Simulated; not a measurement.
# LuRu3B2 (LuB2Ru3-type): zero-pressure volume and bulk modulus with BLYP

Aim: take the cell of LuRu3B2 (LuB2Ru3-type) to zero pressure with BLYP, then fit an equation of state.

Program: an electronic-structure code. Level of theory: DFT BLYP, scalar-relativistic, plane waves, PAW. These are calculated values, not measurements.

## (1) The structure to begin with

It takes space group P6/mmm (No. 191, hexagonal). Conventional cell: a = 5.447 Å, b = 5.447 Å, c = 3.008 Å, α = 90.00°, β = 90.00°, γ = 120.00°. Lu (site symmetry 6/mmm) has 2 Lu at 3.01 Å and 12 Ru at 3.11 Å and 6 B at 3.14 Å as nearest neighbours. Around B (site symmetry -6m2) lie 6 Ru at 2.18 Å and 3 Lu at 3.14 Å. Ru (site symmetry mmm) has 4 B at 2.18 Å as nearest neighbours.

Coordinates:

```cif
data_structure
_symmetry_space_group_name_H-M 'P 1'
_symmetry_Int_Tables_number 1
_cell_length_a 5.4465
_cell_length_b 5.4465
_cell_length_c 3.0077
_cell_angle_alpha 90.000
_cell_angle_beta 90.000
_cell_angle_gamma 120.000
_cell_volume 77.27
loop_
_atom_site_label
_atom_site_type_symbol
_atom_site_fract_x
_atom_site_fract_y
_atom_site_fract_z
_atom_site_occupancy
Lu1 Lu 0.00000 0.00000 0.00000 1
B1 B 0.33333 0.66667 0.00000 1
B2 B 0.66667 0.33333 0.00000 1
Ru1 Ru 0.50000 0.00000 0.50000 1
Ru2 Ru 0.50000 0.50000 0.50000 1
Ru3 Ru 0.00000 0.50000 0.50000 1
```

An earlier run on this cell at PBE gave 3.02 GPa at 12.878 Å³/atom (6×6×8 mesh), metallic. The cell is compressed at this level.

## (2) At the given cell

input.yaml

```yaml
crystal:
  lattice:
    - [5.4465315905, 0.0, 0.0]
    - [-2.7232657952, 4.7168347199, 0.0]
    - [0.0, 0.0, 3.0076617006]
  atoms:
    - { symbol: Lu, position: [0.0, 0.0, 0.0] }
    - { symbol: B, position: [0.3333333333, 0.6666666667, 0.0] }
    - { symbol: B, position: [0.6666666667, 0.3333333333, 0.0] }
    - { symbol: Ru, position: [0.5, 0.0, 0.5] }
    - { symbol: Ru, position: [0.5, 0.5, 0.5] }
    - { symbol: Ru, position: [0.0, 0.5, 0.5] }
basis:
  ecutwfc: 420
  ecutrho_ratio: 4
kpoints:
  mp_grid: { grid: [6, 6, 8] }
hamiltonian:
  xc: blyp
scf:
  occupations: { method: gaussian, width: 0.05 }
output:
  forces: true
  stress: true
  eigenvalues: true
relax:
  f_tol: 0.02
  max_steps: 40
  cell: { stress_tol: 0.2, fix: [volume] }
```

Launch:

```bash
dft run input.yaml --threads 8 --pin off --max-ram 12288MiB --backend cpu --events-out ev --progress --plain --runs-dir out
```

Further steps of the session: A step to a new volume; A step to a new volume; Volume × 0.98 of the new zero; Volume × 1.02 of the new zero; Volume × 0.96 of the new zero; Volume × 1.04 of the new zero.

Q: Predict the outcome of this session. Wanted: V0; B0; gap on the mesh.

The runs gave:

```
       quantity           value
             V0  13.561 Å³/atom
             B0         204 GPa
gap on the mesh    none (metal)
    time in all            25 s
```

BLYP puts the minimum at 13.56 Å³/atom, +5.3 % from the cell given, which stood at 3.0 GPa under PBE, with a bulk modulus of 204 GPa. The PAW datasets were made for PBE. Spin–orbit coupling is left out, though the cell holds Lu; it splits the 4f levels.

Wall-clock times with 6 atoms in the input, where recorded: BLYP fixed-volume relaxation (7 runs), 3.1 to 4.7 s each; PBE fixed-volume relaxation, 5.3 s. They ran on 8 threads of Arm Neoverse V2. Each time covers all that its run computed. The hosts were shared with other jobs. The program was a development build.
